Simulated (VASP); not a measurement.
# InAs (P6_3mc) in VASP: further runs, part 2 of 2

VASP 6.6.1.

### 5 Atomic charges, LDA

INCAR reads:

```
SYSTEM = InAs
ALGO     = Fast           ! electronic algorithm
EDIFF    = 1E-6           ! SCF threshold, eV
ENCUT    = 520            ! plane-wave cutoff, eV
GGA      = CA             ! functional
ISIF     = 2              ! what is computed and relaxed
ISMEAR   = 0              ! smearing method
LASPH    = .TRUE.         ! aspherical terms in the spheres
LCHARG   = .FALSE.        ! write CHGCAR
LORBIT   = 11             ! projections on sites
LREAL    = .FALSE.        ! projectors in reciprocal space
LWAVE    = .FALSE.        ! write WAVECAR
NELM     = 80             ! most SCF steps
PREC     = Accurate       ! precision mode
SIGMA    = 0.02           ! smearing width, eV
```

KPOINTS reads:

```
k-points
0
G
  7 7 4
  0 0 0
```

POSCAR reads:

```
InAs
1.0
    4.3113997005      0.0000000000      0.0000000000
   -2.1556998503      3.7337816665      0.0000000000
    0.0000000000      0.0000000000      7.0887855800
In As
2 2
Direct
    0.3333333333      0.6666666667      0.0005881400
    0.6666666667      0.3333333333      0.5005881400
    0.3333333333      0.6666666667      0.3749118600
    0.6666666667      0.3333333333      0.8749118600
```

Potentials or basis: VASP PAW LDA potentials, release 64 (In_d, As).

Launch:

```
$ cat potpaw_LDA.64/In_d/POTCAR potpaw_LDA.64/As/POTCAR > POTCAR
$ mpirun -np 1 vasp_std > vasp.out
```

OUTCAR:

```text
SYSTEM = InAs
   EDIFF = 1E-6
   ENCUT = 520
   GGA = CA
   ISIF = 2
   ISMEAR = 0
   LASPH = .TRUE.
   LORBIT = 11
   LREAL = .FALSE.
   NELM = 80
   PREC = Accurate

 ion  position               nearest neighbor table
   1  0.333  0.667  0.001-   4 2.64   4 2.64   4 2.64   3 2.65
   2  0.667  0.333  0.501-   3 2.64   3 2.64   3 2.64   4 2.65
   3  0.333  0.667  0.375-   2 2.64   2 2.64   2 2.64   1 2.65
   4  0.667  0.333  0.875-   1 2.64   1 2.64   1 2.64   2 2.65

  LATTYP: Found a hexagonal cell.
 ALAT       =     4.3113997005
 C/A-ratio  =     1.6441958697

  Lattice vectors:

 A1 = (   4.3113997005,   0.0000000000,   0.0000000000)
 A2 = (  -2.1556998503,   3.7337816665,   0.0000000000)
 A3 = (   0.0000000000,   0.0000000000,   7.0887855800)

Analysis of symmetry for initial positions (statically):
=====================================================================
 Subroutine PRICEL returns:
 Original cell was already a primitive cell.

 Routine SETGRP: Setting up the symmetry group for a
 hexagonal supercell.

 Subroutine GETGRP returns: Found 12 space group operations
 (whereof  6 operations were pure point group operations)
 out of a pool of 24 trial point group operations.

The static configuration has the point symmetry C_3v.
 The point group associated with its full space group is C_6v.

Analysis of symmetry for dynamics (positions and initial velocities):
=====================================================================
 Subroutine PRICEL returns:
 Original cell was already a primitive cell.

 Routine SETGRP: Setting up the symmetry group for a
 hexagonal supercell.

 Subroutine GETGRP returns: Found 12 space group operations
 (whereof  6 operations were pure point group operations)
 out of a pool of 24 trial point group operations.

The dynamic configuration has the point symmetry C_3v.
 The point group associated with its full space group is C_6v.

 Subroutine INISYM returns: Found 12 space group operations
[... 128 lines left out ...]
   IVDW    =     0    specifies the selected vdW correction
   LEPSILON=     F    determine dielectric tensor
   LRPA    =     F    only Hartree local field effects (RPA)
 non-spin polarized calculation
 RMM-DIIS sequential band-by-band and
 Gauss-broadening in eV      SIGMA  =   0.02
  energy-cutoff  :      520.00
  volume of cell :      114.11
 maximum number of plane-waves:      3091
   NGX = 17   NGY = 17   NGZ = 27

 number of electron      36.0000008 magnetization

 Free energy of the ion-electron system (eV)
  ---------------------------------------------------
  ext. energy  EPLUGINS =         0.00000000
  ---------------------------------------------------
  free energy    TOTEN  =       -17.98723354 eV

  energy without entropy =      -17.98711840  energy(sigma->0) =      -17.98717597

 E-fermi :   4.0713     XC(G=0):  -9.2722

 val. band max:        4.0712828963   @ k =   0.0000   0.0000   0.0000
 cond. band min:       4.0712830602   @ k =   0.0000   0.0000   0.0000
 fundamental gap:      0.0000001639
 Fermi energy:         4.0712829781

 k-point     1 :       0.0000    0.0000    0.0000
  band No.  band energies     occupation
      1     -10.3898      2.00000
      2     -10.2772      2.00000
      3     -10.2728      2.00000
      4     -10.2728      2.00000
      5     -10.2549      2.00000
      6     -10.2549      2.00000
[... 589 lines left out ...]
     21       8.5356      0.00000
     22       8.5361      0.00000

------------------------ aborting loop because EDIFF is reached ----------------------------------------

  FORCE on cell =-STRESS in cart. coord.  units (eV):
  Direction    XX          YY          ZZ          XY          YZ          ZX
  --------------------------------------------------------------------------------------
  -------------------------------------------------------------------------------------
  Total       -1.5179979     -1.5179979     -1.5697421      0.0000000      0.0000000     -0.0000000
  in kB      -21.3129080    -21.3129080    -22.0394036      0.0000000      0.0000000     -0.0000000
  external PRESSURE =     -21.5550732 kB  Pullay stress =       0.0000000 kB

 VOLUME and BASIS-vectors are now :
 -----------------------------------------------------------------------------
  energy-cutoff  :      520.00
  volume of cell :      114.11
      direct lattice vectors                 reciprocal lattice vectors
     4.311399700  0.000000000  0.000000000     0.231943236  0.133912490  0.000000000
    -2.155699850  3.733781667  0.000000000     0.000000000  0.267824980  0.000000000
     0.000000000  0.000000000  7.088785580     0.000000000  0.000000000  0.141067887

 POSITION                                       TOTAL-FORCE (eV/Angst)
 -----------------------------------------------------------------------------------
     -0.00000      2.48919      0.00417        -0.000000      0.000000      0.000577
      2.15570      1.24459      3.54856         0.000000     -0.000000      0.000577
     -0.00000      2.48919      2.65767         0.000000      0.000000     -0.000577
      2.15570      1.24459      6.20206        -0.000000      0.000000     -0.000577
 -----------------------------------------------------------------------------------
    total drift:                               -0.000000      0.000000      0.000443

  FREE ENERGIE OF THE ION-ELECTRON SYSTEM (eV)
  ---------------------------------------------------
  free  energy   TOTEN  =       -17.9872335371 eV

  energy  without entropy=      -17.9871183964  energy(sigma->0) =      -17.98717597

 total charge

# of ion       s       p       d       tot
------------------------------------------
    1        0.862   0.713   9.882  11.456
    2        0.862   0.713   9.882  11.456
    3        1.231   1.545   0.020   2.796
    4        1.231   1.545   0.020   2.796
--------------------------------------------------
tot          4.186   4.515  19.804  28.505
```

Run time: 33 s. Hardware: 1 thread of Intel Xeon 6975P-C (Granite Rapids), shared host; peak memory 0.21 GiB.

What came out:

```yaml
Free_energy: -17.9872 eV
Pressure: -2.2 GPa
Band_gap_on_the_k_mesh: none (metal or under the smearing width)
Valence_electrons_inside_the_program's_atomic_spheres: In 11.46; As 2.80
```

Levels at points of the mesh, in eV from the Fermi level:
```csv
k point,band 14,band 15,band 16,band 17,band 18,band 19,band 20,band 21,band 22
"(0.00, 0.00, 0.00)",-1.02,-1.02,-0.54,-0.11,0.00,0.00,0.52,3.65,3.65
"(0.00, 0.00, 0.50)",-3.80,-0.57,-0.57,-0.57,-0.57,1.06,1.06,4.30,4.30
```

Caveat: this crystal is a semiconductor, whose small gap the functional closes, so the metal is an error of the method.

### 6 The reference run

An earlier run on the cell as given: functional PBE; potentials or basis VASP PAW PBE potentials, release 64 (In_d, As); cutoff 520 eV; k mesh 7 × 7 × 4; occupations fermi-dirac, width 0.05 eV; no spin polarisation.

* Pressure: 2.0 GPa
* Largest force: 0.009 eV/Å
* Band gap on the k mesh: none (metal or under the smearing width)

### 7 The runs side by side

```csv
task,level,potentials or basis,smearing,gap on the mesh (eV),pressure (GPa),largest force (eV/Å)
single point,PBE,"VASP PAW PBE potentials, release 64 (In_d, As)",gaussian 0.019 eV,none,2.0,0.01
single point,PBE,"VASP PAW PBE potentials, release 64 (In_d, As)",gaussian 0.014 eV,none,2.0,0.01
single point,PBE,"VASP PAW PBE potentials, release 64 (In_d, As)",gaussian 0.017 eV,none,2.0,0.01
atomic charges,LDA,"VASP PAW LDA potentials, release 64 (In_d, As)",gaussian 0.02 eV,none,-2.2,-
single point,PBE,"VASP PAW PBE potentials, release 64 (In_d, As)",fermi-dirac 0.05 eV,none,2.0,0.01
```

Alike in all rows: no spin polarisation; cell as given; k mesh 7 × 7 × 4; cutoff (eV) 520.

Caveats: this crystal is a semiconductor, whose small gap the functional closes, so the metal is an error of the method.

Total energies depend on the potentials used, so only differences within one code and one set of settings carry meaning.
